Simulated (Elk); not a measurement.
## Fe3Ge (Pm-3m): Fourier components of the computed spin density

```
Fe Ge
1.0
     3.66050    0.00000    0.00000
     0.00000    3.66050    0.00000
     0.00000    0.00000    3.66050
Fe Ge
3 1
Direct
  0.00000 0.50000 0.50000
  0.50000 0.50000 0.00000
  0.50000 0.00000 0.50000
  0.00000 0.00000 0.00000
```

Geometry: a structure from the Materials Project; nothing is relaxed.

Settings: PBE, 8×8×8 k mesh, Fermi–Dirac smearing of 0.03 eV. Elk is version 11.2.3 with local patches, all-electron APW+lo. Site moments are integrated in spheres about the atoms. Seed fields start moments on Fe1↑, Fe2↑, Fe3↑.

Site moments (μB): Fe1 2.24, Fe2 2.24, Fe3 2.24, Ge4 -0.13. Cell moment 6.52 μB.

F_M is the Fourier component of the spin density over the cell (no orbital part, no thermal factor), F_c that of the electron density; indices refer to the reciprocal vectors of the cell shown.

```tsv
h k l	equivalent reflections	sin θ/λ (1/Å)	size of F_M (μB/cell)	size of F_c (e/cell)
0 0 0	1	0.000	6.517	110.00
-1 0 0	6	0.137	?	?
0 -1 1	12	0.193	1.715	5.52
-1 -1 1	8	0.237	4.286	80.23
-2 0 0	6	0.273	3.720	75.21
1 0 2	24	0.305	1.097	5.42
1 1 2	24	0.335	0.898	5.33
0 -2 2	12	0.386	2.087	61.95
-1 -2 2	24	0.410	0.517	5.06
0 -3 0	6	0.410	0.550	5.05
-3 0 1	24	0.432	0.528	5.03
-3 -1 -1	24	0.453	1.478	55.06
2 -2 2	8	0.473	1.251	53.19
2 3 0	24	0.492	0.430	4.77
-1 2 3	48	0.511	0.390	4.67
0 4 0	6	0.546	0.904	?
-2 2 3	24	0.563	0.268	4.29
4 0 1	24	0.563	0.325	4.33
```

Question: Fill in "size of F_c (e/cell)" for the row "0 4 0".

Answer: 46.93.

Question: What belongs in the row "-1 0 0", column "size of F_c (e/cell)"?

Answer: 5.54.

Question: What belongs in the row "-1 0 0", column "size of F_M (μB/cell)"?

Answer: 1.982.

Elk makes no search for lower states. These are results for the start and cell typed. The real compound can order otherwise, in a larger cell, or not at all, since semilocal functionals at zero temperature often overstate magnetism.

The Elk run behind this (4 atoms in its input) needed 3.1 min of wall time on 2 threads of Arm Neoverse N1. Launch command: `OMP_NUM_THREADS=2 elk`. The host was shared with other jobs.
